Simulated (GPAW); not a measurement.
**CuPd (Skaergaardite): relaxation of cell and atoms with PBEsol**

CuPd (Skaergaardite):

```
CELL_PARAMETERS angstrom
2.98800 0.00000 0.00000
0.00000 2.98800 0.00000
0.00000 0.00000 2.98800
ATOMIC_POSITIONS crystal
Pd 0.50000 0.50000 0.50000
Cu 0.00000 0.00000 0.00000
```

* Program: GPAW 26.7.0
* Task: relaxation of cell and atoms
* Functional: PBEsol
* Potentials or basis: PAW data sets generated in the run's folder for this functional
* Cutoff: 600 eV
* Basis: pw
* k mesh: 9 × 9 × 9
* Occupations: fermi-dirac, width 0.05 eV
* Spin: no spin polarisation
* Target pressure: 10 GPa
* Maxiter: 150
* Optimizer: BFGS
* Fmax: 0.02 eV/Å
* Max steps: 60
* Target pressure: 10 GPa
* Convergence: density=1e-05 forces=0.0001

The relaxed volume is 12.46 Å³/atom. The relaxed cell is a = 2.921 Å, b = 2.921 Å, c = 2.921 Å, α = 90.00°, β = 90.00°, γ = 90.00° and the space group after relaxing (to 0.05 Å) is Pm-3m (No. 221). The energy change on relaxing (the enthalpy is what falls) is +15.6 meV/atom. The ionic steps are 4. The pressure after relaxing is 9.9 GPa. The band gap on the k mesh is none (metal or under the smearing width).

Step by step:
```
step  energy change (eV)  largest force (eV/Å)  pressure (GPa)  volume (Å³)
   1              0.0000                0.0000           -3.43        26.68
   2             -0.0052                0.0000            0.76        26.05
   3              0.0398                0.0000           11.15        24.80
   4              0.0312                0.0000            9.92        24.93
```

Final structure:
```yaml
crystal:
  lattice:
    - [2.92120, 0.00000, 0.00000]
    - [0.00000, 2.92120, 0.00000]
    - [0.00000, 0.00000, 2.92120]
  atoms:
    - { symbol: Pd, position: [0.50000, 0.50000, 0.50000] }
    - { symbol: Cu, position: [0.00000, 0.00000, 0.00000] }
```

Levels at points of the mesh, in eV from the Fermi level:
```csv
k point,band 12,band 13,band 14,band 15,band 16,band 17
"(0.00, 0.00, 0.00)",-0.10,-0.10,-0.10,9.27,9.27,9.27
```

Run time: 65 s on 1 thread of Arm Neoverse V2 (shared host), peak memory 0.19 GiB.

Caveat: with these Cu and Au data sets, volumes or pressures lay over 1.5 % or 2 GPa off other programs in two to four cells of ten; the real-space grid changes only in steps as the cell moves.
